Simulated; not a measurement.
**CdTe: equation of state with r2SCAN**

Crystal: CdTe.

```
Te Cd
1.0
     0.00000    3.20500    3.20500
     3.20500    0.00000    3.20500
     3.20500    3.20500    0.00000
Te Cd
1 1
Direct
  0.75000 0.75000 0.75000
  0.00000 0.00000 0.00000
```

```json
{
  "Program": "unnamed code",
  "Task": "equation of state",
  "Functional": "r2SCAN",
  "Potentials or basis": "all-electron LAPW, scalar-relativistic",
  "Basis error allowed": "0.001 eV/atom",
  "k mesh": "7 × 7 × 7",
  "Occupations": "fermi-dirac, width 0.05 eV",
  "Spin": "no spin polarisation"
}
```

* Equilibrium volume: 35.25 Å³/atom (rough: see the caveat)
* Bulk modulus: 40 GPa (rough)

Energy against volume, from the lowest point:
```
volume (Å³/atom)  energy (meV/atom)
          30.947              83.96
          31.605              57.75
          32.263              37.15
          32.922              21.54
          33.580              10.45
          34.239               3.40
          34.897               0.00
```

All runs of the series together: 120 s on 1 thread of Arm Neoverse V2 (shared host).

Caveat: the minimum lies near or beyond the end of the volumes run. Spin-orbit coupling is left out, which matters for the levels of Te.
